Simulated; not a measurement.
## Comparing structures of K2S

These are results of DFT PBE, scalar-relativistic, plane waves, PAW, not measurements. Settings: cutoff 420 eV, Γ-centred meshes no coarser than 0.19 Å⁻¹ for metals and 0.3 Å⁻¹ for insulators (2π included), Gaussian smearing.

These are static lattice energies at zero pressure. The comparison covers the computed candidates alone. The k mesh leaves about 4 meV/atom of noise in metals.  Against the elements the lowest lies at -1.08 eV/atom.

4 of the 4 relaxed structures, chosen for unlike contacts. Contacts of a pair count up to 1.25 times its shortest distance.

```csv
cell,type or group,contacts,shortest K–S (Å),V (Å³/atom),gap on mesh (eV)
A,anatase,K: 6 K + 3 S; S: 6 K,3.11,47.51,1.51
B,rutile,K: 9 K + 3 S; S: 6 K,3.11,41.52,1.50
C,fluorite,K: 6 K + 4 S; S: 8 K,3.23,34.63,2.32
D,I4_1/amd,K: 1 K + 4 S; S: 8 K,3.24,39.74,0.00
```

Ewald sums with the formal charges K +1, S -2 on these cells give, over the lowest: C 0.00, B 0.08, A 0.09, D 0.51 eV/atom.

Problem. Does density functional theory give the same order, and if not, why?

Solution. It gives C (fluorite) 0, B (rutile) 83, A (anatase) 102, D (I4_1/amd) 290 meV/atom. Both put C first.

Time and hardware: 12 of the runs behind this took 0.99 s to 3.7 min of wall time each (median 31 s), on 1 to 10 threads of various AMD EPYC, Arm Neoverse and Intel Xeon processors (where recorded). Some hosts were shared, and the program was a development build.
